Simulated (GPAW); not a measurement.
# HgTe (Coloradoite) (F-43m) in GPAW: notebook, part 2 of 3

GPAW 26.7.0.

## 3. Equation of state, BLYP+D3(BJ)

run.py

```python
from ase import Atoms
from ase.calculators.mixing import SumCalculator
from ase.eos import EquationOfState
from ase.io import Trajectory
from ase.units import GPa
from dftd3.ase import DFTD3
from gpaw import GPAW, PW, setup_paths

setup_paths.insert(0, '.')

atoms = Atoms(['Hg', 'Te'],
              cell=[[0.0, 3.2145, 3.2145],
                    [3.2145, 0.0, 3.2145],
                    [3.2145, 3.2145, 0.0]],
              scaled_positions=[[0.0, 0.0, 0.0],
                                [0.75, 0.75, 0.75]],
              pbc=True)

traj = Trajectory('eos.traj', 'w')
volumes, energies = [], []
for x in [0.94, 0.96, 0.98, 1.0, 1.02, 1.04, 1.06]:
    a = atoms.copy()
    a.set_cell(atoms.cell * x**(1 / 3), scale_atoms=True)
    calc = GPAW(mode=PW(600),
                xc='BLYP',
                kpts={'size': (6, 6, 6), 'gamma': True},
                occupations={'name': 'fermi-dirac', 'width': 0.05},
                nbands=18,
                convergence={'density': 1e-05, 'energy': 1e-05},
                eigensolver='davidson',
                maxiter=150,
                txt=f'eos-{x:.2f}.txt')
    a.calc = SumCalculator([calc, DFTD3(method='blyp', damping='d3bj')])
    energies.append(a.get_potential_energy())
    volumes.append(a.get_volume())
    p = -a.get_stress()[:3].mean() / GPa
    calc.write(f'eos-{x:.2f}.gpw')
    traj.write(a)
    print(f'{x:.2f} {volumes[-1]:10.4f} A^3 {energies[-1]:14.6f} eV {p:9.3f} GPa', flush=True)

v0, e0, B = EquationOfState(volumes, energies, eos='birchmurnaghan').fit()
print(f'V0 = {v0:.4f} A^3, E0 = {e0:.6f} eV, B0 = {B / GPa:.2f} GPa')
```

Potentials or basis: PAW data sets generated in the run's folder for this functional, pw.

Started as:

```console
$ gpaw-setup -f BLYP Hg Te
$ OMP_NUM_THREADS=1 python run.py
```

Log:

```text
__  _  _
 | _ |_)|_||  |
 |__||  | ||/\| - 26.7.0

Input parameters:
  mode=PW(ecut=600.0),
  convergence={'density': 1e-05, 'energy': 1e-05},
  eigensolver=Davidson(niter=2),
  kpts=MonkhorstPack(size=(6, 6, 6), gamma=True),
  maxiter=150,
  nbands=18,
  occupations=Occupations(name='fermi-dirac', width=0.05),
  xc=XC(name='BLYP')

Diagonalizing LCAO Hamiltonian
Converting LCAO to pw mode

                      Te

       Hg

Atoms  # Å, Bohr magnetons
|   | symbol |        x |        y |        z |    initial magnetic moments |
|---|--------|----------|----------|----------|-----------------------------|
| 0 |     Hg | 0.000000 | 0.000000 | 0.000000 | ( 0.0000,  0.0000,  0.0000) |
| 1 |     Te | 4.756583 | 4.756583 | 4.756583 | ( 0.0000,  0.0000,  0.0000) |

Unit cell  # Å
| periodic |        x |        y |        z |  lengths |    angles |
|----------|----------|----------|----------|----------|-----------|
|      yes | 0.000000 | 3.171055 | 3.171055 | 4.484550 | 60.000000 |
|      yes | 3.171055 | 0.000000 | 3.171055 | 4.484550 | 60.000000 |
|      yes | 3.171055 | 3.171055 | 0.000000 | 4.484550 | 60.000000 |

Number of symmetries: 24
Symmetry operations  # r_c * U_cc + t_c -> r_c
|    | kind |            matrix            |
|----|------|------------------------------|
|  0 |  E   |  1, 0, 0,  0, 1, 0,  0, 0, 1 |
|  1 |  σ   |  1, 0, 0,  0, 0, 1,  0, 1, 0 |
|  2 |  σ   |  1, 0,-1,  0, 1,-1,  0, 0,-1 |
|  3 |  C3  |  1, 0,-1,  0, 0,-1,  0, 1,-1 |
|  4 |  C3  |  1,-1, 0,  0,-1, 1,  0,-1, 0 |
|  5 |  σ   |  1,-1, 0,  0,-1, 0,  0,-1, 1 |
|  6 |  σ   |  0, 1, 0,  1, 0, 0,  0, 0, 1 |
|  7 |  C3  |  0, 1, 0,  0, 0, 1,  1, 0, 0 |
|  8 |  C2  |  0, 1,-1,  1, 0,-1,  0, 0,-1 |
|  9 |  S4  |  0, 1,-1,  0, 0,-1,  1, 0,-1 |
| 10 |  C3  |  0, 0, 1,  1, 0, 0,  0, 1, 0 |
| 11 |  σ   |  0, 0, 1,  0, 1, 0,  1, 0, 0 |
| 12 |  S4  |  0, 0,-1,  1, 0,-1,  0, 1,-1 |
| 13 |  C3  |  0, 0,-1,  0, 1,-1,  1, 0,-1 |
| 14 |  S4  |  0,-1, 1,  1,-1, 0,  0,-1, 0 |
| 15 |  C2  |  0,-1, 1,  0,-1, 0,  1,-1, 0 |
| 16 |  C3  |  0,-1, 0,  1,-1, 0,  0,-1, 1 |
| 17 |  S4  |  0,-1, 0,  0,-1, 1,  1,-1, 0 |
| 18 |  S4  | -1, 1, 0, -1, 0, 1, -1, 0, 0 |
| 19 |  C3  | -1, 1, 0, -1, 0, 0, -1, 0, 1 |
| 20 |  C3  | -1, 0, 1, -1, 1, 0, -1, 0, 0 |
| 21 |  S4  | -1, 0, 1, -1, 0, 0, -1, 1, 0 |
| 22 |  σ   | -1, 0, 0, -1, 1, 0, -1, 0, 1 |
| 23 |  C2  | -1, 0, 0, -1, 0, 1, -1, 1, 0 |

BZ-sampling:
  Number of BZ points: 216
  Number of IBZ points: 16

  Monkhorst-Pack size: [6, 6, 6]
[... 77 lines left out ...]
    cutoffs:
      filter: 2.09  # [Å]
      core: 3.17  # [Å]
    projectors
    | kind |    occ | energy [eV] | rcut [Å] |
    |------|--------|-------------|----------|
    |   5s |  2.000 |     -14.974 |    1.180 |
    |   5p |  4.000 |      -5.797 |    1.196 |
    |    s |        |      12.238 |    1.180 |
    |    p |        |      21.414 |    1.196 |
    |    d |        |       0.000 |    1.238 |

    Using partial waves for Te as LCAO basis

Reference energy: -717992.165827  # eV

eigensolver:
  Davidson
  Converge bands: occupied
  niter=2

density mixing:
  MSR1-Mixer
  Pratt-step length: 0.05
  Maximum mixing coefficient: 0.75
  Old densities: 10
  SVD Regularization: 0.005
  Good broyden scale: 1.0
  Trust region scale: 1.0
  Backstep threshold: 4.0
  History deletion threshold: 6.0
  Fourier metric: weight=20.0, sigma=0.015

occupation numbers:
  Fermi-Dirac:
    width: 0.0500  # eV

poisson solver:
  ecut: 4800.0  # eV

xc functional:
  name: BLYP with 2 nearest neighbor stencil

convergence criteria:
- Maximum integral of absolute [dens]ity change: 1e-05 electrons / valence electron
- Maximum [total energy] change in last 3 cyles: 1e-05 eV / valence electron
- Maximum integral of absolute [eigenst]ate change: 4e-08 eV^2 / valence electron
maximum number of iterations: 150

SCF iterations
|iter     | |      energy | eigst |  dens |
|---------|-|-------------|-------|-------|
|iter:   1| |   -3.234339 | -0.04 |       |
|iter:   2| |   -3.212863 | -1.16 | -1.44 |
|iter:   3| |   -3.142853 | -1.54 | -1.47 |
|iter:   4| |   -3.128676 | -2.36 | -1.89 |
|iter:   5| |   -3.134651 | -2.87 | -2.20 |
|iter:   6| |   -3.135338 | -3.55 | -2.98 |
|iter:   7| |   -3.135409 | -4.30 | -3.64 |
|iter:   8| |   -3.135420c| -5.03 | -4.10 |
|iter:   9| |   -3.135421c| -5.73 | -4.76 |
|iter:  10| |   -3.135421c| -6.38 | -5.32c|
|iter:  11| |   -3.135421c| -6.93 | -5.97c|
|iter:  12| |   -3.135421c| -7.46c| -6.34c|

Converged in 12 steps
Energy contributions relative to reference atoms: (reference = -717992.165827)

Energy contributions:
  Kinetic:          47.049155
  Coulomb:         -39.850793
  Zero:             -2.067555
  External:          0.000000
  Xc:               -8.265764
  Entropy:          -0.000927
  Spinorbit:         0.000000
  ----------------------------
  Free energy:      -3.135885
  Extrapolated:     -3.135421

dipole moment: (-17.232807, -17.232807, -17.232807)  # |e|*Ang

Fermi level: 5.651
Eigenvalues  # (at kpt = [0.000, 0.000, 0.000])
| band index |      eig [eV] | occ [0-2] |
|------------|---------------|-----------|
|          0 |       -58.127 |     2.000 |
|        ... |               |           |
|          5 |        -2.207 |     2.000 |
|          6 |        -2.207 |     2.000 |
|          7 |        -1.633 |     2.000 |
|          8 |        -1.633 |     2.000 |
|          9 |         5.058 |     2.000 |
|         10 |         5.615 |     1.342 |
|         11 |         5.615 |     1.342 |
|         12 |         5.615 |     1.342 |
|         13 |         9.824 |     0.000 |
|         14 |         9.824 |     0.000 |
|         15 |         9.824 |     0.000 |
|         16 |        12.305 |     0.000 |
|         17 |        15.572 |     0.000 |

No gap
No difference between direct/indirect transitions

Stress tensor  # eV/Ang^3
|         x |         y |         z |
|-----------|-----------|-----------|
| -0.065277 | -0.000000 | -0.000000 |
| -0.000000 | -0.065277 |  0.000000 |
| -0.000000 |  0.000000 | -0.065277 |

# Writing to eos-0.96.gpw (mode='')
```

stdout:

```text
0.94    62.4451 A^3      -4.857383 eV     6.522 GPa
0.96    63.7737 A^3      -4.905874 eV     5.115 GPa
0.98    65.1023 A^3      -4.943336 eV     3.864 GPa
1.00    66.4309 A^3      -4.970992 eV     2.751 GPa
1.02    67.7595 A^3      -4.989940 eV     1.761 GPa
1.04    69.0882 A^3      -5.001152 eV     0.880 GPa
1.06    70.4168 A^3      -5.005417 eV     0.096 GPa
<dir> UserWarning: The minimum volume of your fit is not in your volumes.  You may not have a minimum in your dataset!
  warnings.warn(
V0 = 70.6554 A^3, E0 = -5.005520 eV, B0 = 38.57 GPa
```

eos-0.94.txt:

```text
SCF iterations
|iter     | |      energy | eigst |  dens |
|---------|-|-------------|-------|-------|
|iter:   1| |   -3.145476 | -0.02 |       |
|iter:   2| |   -3.123935 | -1.14 | -1.44 |
|iter:   3| |   -3.051827 | -1.53 | -1.47 |
|iter:   4| |   -3.034635 | -2.36 | -1.88 |
|iter:   5| |   -3.040870 | -2.86 | -2.19 |
[... 40 lines left out ...]
|         14 |        10.061 |     0.000 |
|         15 |        10.061 |     0.000 |
|         16 |        12.574 |     0.000 |
|         17 |        15.829 |     0.000 |

No gap
No difference between direct/indirect transitions

Stress tensor  # eV/Ang^3
|         x |         y |         z |
|-----------|-----------|-----------|
| -0.075438 | -0.000000 |  0.000000 |
| -0.000000 | -0.075438 |  0.000000 |
|  0.000000 |  0.000000 | -0.075438 |

# Writing to eos-0.94.gpw (mode='')
```

Results:

* Equilibrium volume: 35.33 Å³/atom (rough: see the caveat)
* Bulk modulus: 39 GPa (rough)

Energy against volume, from the lowest point:
```
volume (Å³/atom)  energy (meV/atom)
          31.223              74.04
          31.887              49.79
          32.551              31.06
          33.215              17.23
          33.880               7.75
          34.544               2.14
          35.208               0.00
```

Caveat: the minimum lies near or beyond the end of the volumes run. Spin-orbit coupling is left out, which matters for the levels of Hg, Te.

## 4. Equation of state, BLYP+D4

run.py, as its differences from that of step 3:

```diff
@@ -5,3 +5,3 @@
 from ase.units import GPa
-from dftd3.ase import DFTD3
+from dftd4.ase import DFTD4
 from gpaw import GPAW, PW, setup_paths
@@ -32,3 +32,3 @@
                 txt=f'eos-{x:.2f}.txt')
-    a.calc = SumCalculator([calc, DFTD3(method='blyp', damping='d3bj')])
+    a.calc = SumCalculator([calc, DFTD4(method='blyp')])
     energies.append(a.get_potential_energy())
```

Potentials or basis: PAW data sets generated in the run's folder for this functional, pw.

Started as:

```console
$ gpaw-setup -f BLYP Hg Te
$ OMP_NUM_THREADS=1 python run.py
```

Log:

```text
__  _  _
 | _ |_)|_||  |
 |__||  | ||/\| - 26.7.0

Input parameters:
  mode=PW(ecut=600.0),
  convergence={'density': 1e-05, 'energy': 1e-05},
  eigensolver=Davidson(niter=2),
  kpts=MonkhorstPack(size=(6, 6, 6), gamma=True),
  maxiter=150,
  nbands=18,
  occupations=Occupations(name='fermi-dirac', width=0.05),
  xc=XC(name='BLYP')

Diagonalizing LCAO Hamiltonian
Converting LCAO to pw mode

                     Te

       Hg

Atoms  # Å, Bohr magnetons
|   | symbol |        x |        y |        z |    initial magnetic moments |
|---|--------|----------|----------|----------|-----------------------------|
| 0 |     Hg | 0.000000 | 0.000000 | 0.000000 | ( 0.0000,  0.0000,  0.0000) |
| 1 |     Te | 4.723319 | 4.723319 | 4.723319 | ( 0.0000,  0.0000,  0.0000) |

Unit cell  # Å
| periodic |        x |        y |        z |  lengths |    angles |
|----------|----------|----------|----------|----------|-----------|
|      yes | 0.000000 | 3.148880 | 3.148880 | 4.453188 | 60.000000 |
|      yes | 3.148880 | 0.000000 | 3.148880 | 4.453188 | 60.000000 |
|      yes | 3.148880 | 3.148880 | 0.000000 | 4.453188 | 60.000000 |

Number of symmetries: 24
Symmetry operations  # r_c * U_cc + t_c -> r_c
|    | kind |            matrix            |
|----|------|------------------------------|
|  0 |  E   |  1, 0, 0,  0, 1, 0,  0, 0, 1 |
|  1 |  σ   |  1, 0, 0,  0, 0, 1,  0, 1, 0 |
|  2 |  σ   |  1, 0,-1,  0, 1,-1,  0, 0,-1 |
|  3 |  C3  |  1, 0,-1,  0, 0,-1,  0, 1,-1 |
|  4 |  C3  |  1,-1, 0,  0,-1, 1,  0,-1, 0 |
|  5 |  σ   |  1,-1, 0,  0,-1, 0,  0,-1, 1 |
|  6 |  σ   |  0, 1, 0,  1, 0, 0,  0, 0, 1 |
|  7 |  C3  |  0, 1, 0,  0, 0, 1,  1, 0, 0 |
|  8 |  C2  |  0, 1,-1,  1, 0,-1,  0, 0,-1 |
|  9 |  S4  |  0, 1,-1,  0, 0,-1,  1, 0,-1 |
| 10 |  C3  |  0, 0, 1,  1, 0, 0,  0, 1, 0 |
| 11 |  σ   |  0, 0, 1,  0, 1, 0,  1, 0, 0 |
| 12 |  S4  |  0, 0,-1,  1, 0,-1,  0, 1,-1 |
| 13 |  C3  |  0, 0,-1,  0, 1,-1,  1, 0,-1 |
| 14 |  S4  |  0,-1, 1,  1,-1, 0,  0,-1, 0 |
| 15 |  C2  |  0,-1, 1,  0,-1, 0,  1,-1, 0 |
| 16 |  C3  |  0,-1, 0,  1,-1, 0,  0,-1, 1 |
| 17 |  S4  |  0,-1, 0,  0,-1, 1,  1,-1, 0 |
| 18 |  S4  | -1, 1, 0, -1, 0, 1, -1, 0, 0 |
| 19 |  C3  | -1, 1, 0, -1, 0, 0, -1, 0, 1 |
| 20 |  C3  | -1, 0, 1, -1, 1, 0, -1, 0, 0 |
| 21 |  S4  | -1, 0, 1, -1, 0, 0, -1, 1, 0 |
| 22 |  σ   | -1, 0, 0, -1, 1, 0, -1, 0, 1 |
| 23 |  C2  | -1, 0, 0, -1, 0, 1, -1, 1, 0 |

BZ-sampling:
  Number of BZ points: 216
  Number of IBZ points: 16

  Monkhorst-Pack size: [6, 6, 6]
  Monkhorst-Pack shift: [0.08333333333333333, 0.08333333333333333, 0.08333333333333333]

[... 76 lines left out ...]
      filter: 2.09  # [Å]
      core: 3.17  # [Å]
    projectors
    | kind |    occ | energy [eV] | rcut [Å] |
    |------|--------|-------------|----------|
    |   5s |  2.000 |     -14.974 |    1.180 |
    |   5p |  4.000 |      -5.797 |    1.196 |
    |    s |        |      12.238 |    1.180 |
    |    p |        |      21.414 |    1.196 |
    |    d |        |       0.000 |    1.238 |

    Using partial waves for Te as LCAO basis

Reference energy: -717992.165827  # eV

eigensolver:
  Davidson
  Converge bands: occupied
  niter=2

density mixing:
  MSR1-Mixer
  Pratt-step length: 0.05
  Maximum mixing coefficient: 0.75
  Old densities: 10
  SVD Regularization: 0.005
  Good broyden scale: 1.0
  Trust region scale: 1.0
  Backstep threshold: 4.0
  History deletion threshold: 6.0
  Fourier metric: weight=20.0, sigma=0.015

occupation numbers:
  Fermi-Dirac:
    width: 0.0500  # eV

poisson solver:
  ecut: 4800.0  # eV

xc functional:
  name: BLYP with 2 nearest neighbor stencil

convergence criteria:
- Maximum integral of absolute [dens]ity change: 1e-05 electrons / valence electron
- Maximum [total energy] change in last 3 cyles: 1e-05 eV / valence electron
- Maximum integral of absolute [eigenst]ate change: 4e-08 eV^2 / valence electron
maximum number of iterations: 150

SCF iterations
|iter     | |      energy | eigst |  dens |
|---------|-|-------------|-------|-------|
|iter:   1| |   -3.145476 | -0.02 |       |
|iter:   2| |   -3.123935 | -1.14 | -1.44 |
|iter:   3| |   -3.051827 | -1.53 | -1.47 |
|iter:   4| |   -3.034635 | -2.36 | -1.88 |
|iter:   5| |   -3.040870 | -2.86 | -2.19 |
|iter:   6| |   -3.041617 | -3.53 | -2.95 |
|iter:   7| |   -3.041691 | -4.29 | -3.63 |
|iter:   8| |   -3.041703c| -5.03 | -4.05 |
|iter:   9| |   -3.041704c| -5.75 | -4.74 |
|iter:  10| |   -3.041704c| -6.43 | -5.30c|
|iter:  11| |   -3.041704c| -7.02 | -5.86c|
|iter:  12| |   -3.041704c| -7.55c| -6.29c|

Converged in 12 steps
Energy contributions relative to reference atoms: (reference = -717992.165827)

Energy contributions:
  Kinetic:          49.553961
  Coulomb:         -41.942509
  Zero:             -2.069257
  External:          0.000000
  Xc:               -8.583442
  Entropy:          -0.000917
  Spinorbit:         0.000000
  ----------------------------
  Free energy:      -3.042163
  Extrapolated:     -3.041704

dipole moment: (-17.050277, -17.050277, -17.050277)  # |e|*Ang

Fermi level: 5.929
Eigenvalues  # (at kpt = [0.000, 0.000, 0.000])
| band index |      eig [eV] | occ [0-2] |
|------------|---------------|-----------|
|          0 |       -57.952 |     2.000 |
|        ... |               |           |
|          5 |        -2.067 |     2.000 |
|          6 |        -2.067 |     2.000 |
|          7 |        -1.466 |     2.000 |
|          8 |        -1.466 |     2.000 |
|          9 |         5.392 |     2.000 |
|         10 |         5.894 |     1.339 |
|         11 |         5.894 |     1.339 |
|         12 |         5.894 |     1.339 |
|         13 |        10.061 |     0.000 |
|         14 |        10.061 |     0.000 |
|         15 |        10.061 |     0.000 |
|         16 |        12.574 |     0.000 |
|         17 |        15.829 |     0.000 |

No gap
No difference between direct/indirect transitions

Stress tensor  # eV/Ang^3
|         x |         y |         z |
|-----------|-----------|-----------|
| -0.075438 | -0.000000 |  0.000000 |
| -0.000000 | -0.075438 |  0.000000 |
|  0.000000 |  0.000000 | -0.075438 |

# Writing to eos-0.94.gpw (mode='')
```

What came out:

```
Equilibrium volume : 35.95 Å³/atom (rough: see the caveat)
Bulk modulus       : 37 GPa (rough)
```

Energy against volume, from the lowest point:
```
volume (Å³/atom)  energy (meV/atom)
          31.223              93.41
          31.887              65.54
          32.551              43.36
          33.215              26.24
          33.880              13.63
          34.544               5.00
          35.208               0.00
```

Caveat: the minimum lies near or beyond the end of the volumes run. The run has no spin-orbit coupling, so splittings on Hg, Te are missing.

(Part 2 of 3 ends here.)
